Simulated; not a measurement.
**HfSiSe under pressure**

Method: DFT PBEsol, scalar-relativistic, plane waves, PAW. Settings: 420 eV cutoff, 10×10×4 k-mesh, Gaussian smearing of 0.10 eV, no spin polarisation.

The relaxed crystal:

```
Hf Si Se
1.0
     3.57273    0.00000    0.00000
     0.00000    3.57273    0.00000
     0.00000    0.00000    8.27397
Hf Si Se
2 2 2
Direct
  0.00000 0.50000 0.25522
  0.50000 0.00000 0.74478
  0.00000 0.00000 0.00000
  0.50000 0.50000 0.00000
  0.00000 0.50000 0.62088
  0.50000 0.00000 0.37912
```

Cell and atoms are relaxed at each pressure within the symmetry of the start, at zero temperature, so transitions that lower the symmetry aren't seen. The k-mesh given is that at zero pressure and may differ at others. a, b and c are the lengths of the cell vectors above. ΔH is E + PV over the energy at zero pressure.

Spin–orbit coupling is left out, which can shift energies with elements as heavy as these.

```csv
P (GPa),V (Å³/atom),V/V0,a (Å),b (Å),c (Å),ΔH (eV/atom)
-1,?,?,?,?,?,?
0,17.60,1.000,3.573,3.573,8.274,0.000
1,?,?,?,?,?,?
4,17.07,0.970,3.544,3.544,8.157,0.433
12,16.24,0.922,3.490,3.490,7.999,1.264
25,15.24,0.866,3.419,3.419,7.820,2.539
50,13.90,0.789,3.313,3.313,7.597,4.804
90,12.51,0.711,3.197,3.197,7.344,8.088
```

(1) What stands in the row for -1 GPa?

(2) What stands in the row for 1 GPa?

Results:

(1) V 17.76 Å³/atom; V/V0 1.009; a 3.580 Å; b 3.580 Å; c 8.314 Å; ΔH -0.110 eV/atom.

(2) V 17.46 Å³/atom; V/V0 0.992; a 3.565 Å; b 3.565 Å; c 8.243 Å; ΔH 0.109 eV/atom.

Timing: 8 of the runs behind this (inputs of 6 atoms) took 1.9 to 3.6 min of wall time each (median 2.2 min), on 1 to 2 threads of Arm Neoverse V1. Among them: PBEsol cell relaxation, 1.9 min on 2 threads. Launch command of the longest: `dft run input.yaml --threads 1 --pin off --max-ram 2560MiB --backend cpu --events-out ev --progress --plain --runs-dir out`. The hosts were shared, so the times are rough. The program was a development build.
